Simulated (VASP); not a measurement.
Zr:

```xyz
1
Lattice="-1.8100 1.8100 1.8100 1.8100 -1.8100 1.8100 1.8100 1.8100 -1.8100" Properties=species:S:1:pos:R:3 pbc="T T T"
Zr    0.0000    0.0000    0.0000
```

This isn't the form of Zr at room conditions, which is hcp.

```yaml
Program: VASP 6.6.1
Task: relaxation of cell and atoms
Functional: PBEsol
Dispersion: D4
Potentials_or_basis: VASP PAW PBE potentials, release 64 (Zr_sv)
Cutoff: 600 eV
k_mesh: 10 × 10 × 10
Occupations: fermi-dirac, width 0.05 eV
Spin: no spin polarisation
```

At the start: pressure -7.7 GPa; volume 23.72 Å³/atom.

Problem. Where does the relaxation end?

Solution. Over 3 steps the energy falls by 57.2 meV/atom and the volume is 21.54 Å³/atom (-9.2 %); space group Im-3m (No. 229, to 0.05 Å).

Step by step:
```csv
step,energy change (eV),largest force (eV/Å),pressure (GPa),volume (Å³)
1,0.0000,0.0000,-7.69,23.72
2,-0.0219,0.0000,7.79,20.02
3,-0.0572,0.0000,-0.03,21.54
```

Final structure:
```cif
data_structure
_symmetry_space_group_name_H-M 'P 1'
_symmetry_Int_Tables_number 1
_cell_length_a 3.0361
_cell_length_b 3.0361
_cell_length_c 3.0361
_cell_angle_alpha 109.471
_cell_angle_beta 109.471
_cell_angle_gamma 109.471
_cell_volume 21.54
loop_
_atom_site_label
_atom_site_type_symbol
_atom_site_fract_x
_atom_site_fract_y
_atom_site_fract_z
_atom_site_occupancy
Zr1 Zr 0.00000 0.00000 0.00000 1
```

Caveat: the PAW data sets were made with another functional, which shifts forces and pressure a little; pairwise dispersion overbinds metals, which lowers pressure and volume.

The PBEsol+D4 cell relaxation behind this took 1.9 min (wall time) on one MPI rank of Intel Xeon Platinum 8175M (Skylake/Cascade Lake). Launch command: `mpirun -np 1 vasp_std > vasp.out`. The host was shared with other jobs.
